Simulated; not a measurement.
Crystal: ScAs.

```xyz
2
Lattice="0.0000 2.7320 2.7320 2.7320 0.0000 2.7320 2.7320 2.7320 0.0000" Properties=species:S:1:pos:R:3 pbc="T T T"
As    2.7320    2.7320    2.7320
Sc    0.0000    0.0000    0.0000
```

* Program: an electronic-structure code
* Task: single point
* Functional: PBE
* Potentials or basis: all-electron LAPW, scalar-relativistic
* Cutoff: 234 eV (chosen from the basis error)
* Basis error allowed: 0.001 eV/atom
* k mesh: 8 × 8 × 8
* Occupations: fermi-dirac, width 0.05 eV
* Spin: no spin polarisation

On this cell: pressure 1.0 GPa; largest force zero by symmetry; band gap on the k mesh none (metal or under the smearing width).

The same run follows on a disturbed copy (atoms moved at random, drawn with an rms of 0.05 Å):

```
CELL_PARAMETERS angstrom
0.00000 2.73200 2.73200
2.73200 0.00000 2.73200
2.73200 2.73200 0.00000
ATOMIC_POSITIONS crystal
As 0.48742 0.50239 0.50138
Sc 0.01640 0.99181 0.99242
```

Question: What changes?

Answer: The energy (extrapolated to zero smearing) moves by +12.2 meV/atom; pressure 1.3 GPa; largest force 0.531 eV/Å; band gap on the k mesh none (metal or under the smearing width).

Forces on the atoms (eV/Å):
```
As  -0.310  0.317  0.291
Sc   0.310 -0.317 -0.291
```

Stress tensor (GPa, compression positive):
```
 1.30  0.15  0.14
 0.15  1.31 -0.15
 0.14 -0.15  1.26
```

Run times: of two timed runs behind this (PBE single point; inputs of 2 atoms), the shorter took 3.5 s of wall time and the longer 40 s, on one thread of Intel Xeon 6975P-C (Granite Rapids). Launch command: `dft run input.yaml --threads 1 --pin off --max-ram 2560MiB --backend cpu --events-out ev --progress --plain --runs-dir out`. The hosts were shared, and the program was a development build.
